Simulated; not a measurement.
**LiPt2 and a denser form**

These are results of DFT PBE, scalar-relativistic, plane waves, PAW, not measurements. Settings: cutoff 420 eV, Γ-centred meshes spaced at most about 0.3 Å⁻¹, and about 0.25 Å⁻¹ or finer for metals (2π included), Gaussian smearing. No spin polarisation.

These are static total energies at zero pressure. All cells are relaxed at this level.

```tsv
form	space group	conventional cell	V (Å³/atom)	E over A (meV/atom)
A	Fd-3m (No. 227)	a = 7.439 Å	17.15	0
B	P-3m1 (No. 164)	a = 2.715 Å, c = 6.895 Å	14.67	60
```

Q: Estimate the pressure at which B overtakes A in enthalpy, neglecting compression.

A: With H = E + PV and fixed volumes, the enthalpies cross at P = ΔE/(V_A − V) for a denser form of volume V). For B: 0.060 eV / 2.48 Å³ = 0.0242 eV/Å³ = 3.9 GPa. (1 eV/Å³ = 160.2 GPa.) The more open form is usually the softer one, so ΔV shrinks under load and the true crossing tends to lie higher; dense phases that weren't computed may step in before it.

Q: How much more entropy per atom would B need to be favoured over A at 300 K and zero pressure?

A: ΔS = ΔE/T = 0.060 eV / 300 K, and with k_B = 8.617×10⁻⁵ eV/K that is 2.3 k_B per atom. Vibrational entropies of polymorphs differ by a few tenths of k_B per atom as a rule, so this is out of reach.

Origin: A, reached from a cell as deposited in COD; B, invented. These runs have no spin–orbit coupling, which can matter for Pt.
